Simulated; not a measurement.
**Mn3Si: the effect of functional**

Crystal: Mn3Si.

```
Mn Si
1.0
     0.00000    2.91711    2.91711
     2.91711    0.00000    2.91711
     2.91711    2.91711    0.00000
Mn Si
3 1
Cartesian
  4.3757 4.3757 4.3757
  1.4586 1.4586 1.4586
  2.9171 2.9171 2.9171
  0.0000 0.0000 0.0000
```

The cell isn't the ideal one: volume scaled by 1.06.

Alike in all runs:

- Program: an electronic-structure code
- Task: single point
- Potentials or basis: all-electron LAPW, scalar-relativistic
- Cutoff: 270 eV (chosen from the basis error)
- Basis error allowed: 0.002 eV/atom
- k mesh: 8 × 8 × 8
- Occupations: fermi-dirac, width 0.05 eV
- Spin: collinear spin, ferromagnetic start
- Starting moments: [4.0, 4.0, 4.0, 0.0] μB

| functional | pressure (GPa) | moment (μB) |
| --- | --- | --- |
| LDA | ? | ? |
| PBEsol | -23.9 | 1.00 |
| r2SCAN | -9.9 | 0.97 |

What does the run with functional LDA give?

Pressure -30.2 GPa; moment 1.01 μB.

Caveats: the starting moments weren't kept.

Runs at the PBE level aren't shown here.

Wall times with 4 atoms in the input: LDA single point, 20 s; PBEsol single point, 21 s; r2SCAN single point, 4.6 min. They ran on 4 threads of Arm Neoverse V1. The times give a sense of scale, and aren't a controlled comparison. The hosts were shared with other jobs. The program was a development build.
